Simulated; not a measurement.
ThOs$_{2}$

```xyz
6
Lattice="0.0000 3.8575 3.8575 3.8575 0.0000 3.8575 3.8575 3.8575 0.0000" Properties=species:S:1:pos:R:3 pbc="T T T"
Th    3.8575    3.8575    3.8575
Th    5.7862    5.7862    5.7862
Os    0.9644    0.9644    0.9644
Os    0.9644    2.8931    2.8931
Os    2.8931    2.8931    0.9644
Os    2.8931    0.9644    2.8931
```

Atom numbers follow the list: Th1, Th2, Os3, Os4, Os5, Os6.

The conventional cell has a = 7.715 Å, b = 7.715 Å, c = 7.715 Å, α = 90.00°, β = 90.00°, γ = 90.00°. Th (atom 1) has 12 Os at 3.20 Å and 4 Th at 3.34 Å as nearest neighbours. Around Os (atom 3) lie 6 Os at 2.73 Å.

The cell is COD entry 1523003, as deposited and not checked against the literature; nothing was relaxed.

No spin–orbit coupling, which matters for the heavy atoms here.

All numbers are computed: DFT, PBE, all-electron LAPW, scalar-relativistic; DFT, PBE, PAW with the program's default frozen-core files, scalar-relativistic.

For LAPW: a Γ-centred 7×7×7 k mesh, Fermi–Dirac smearing of 0.03 eV, basis error target 1 meV/atom, no spin polarisation. PAW takes a cutoff of 420 eV at this cell. The runs share mesh, smearing and spin set-up. Values come from LAPW unless marked.

* Pressure at this cell: 6.7 kbar
* Band gap: none at this level of theory (metallic, semimetallic, or a small gap that the functional closes)
* Density of states at the Fermi level (0.2 eV bin): 4.14 states/eV per cell
* Löwdin charges (with 0.53 e of the cell spilling out of the atomic basis, so their sizes and signs hang on that basis): Th1 -0.27, Os3 0.27 e
* Bader charges (from the PAW run): Th1 +1.53, Os3 -0.77 e
* Volume per atom: 19.13 Å³

Run times: of two timed runs behind this (inputs of 6 atoms), the shorter took 23 s of wall time and the longer 2.6 min, on 2 threads (processor not recorded). The program was a development build.
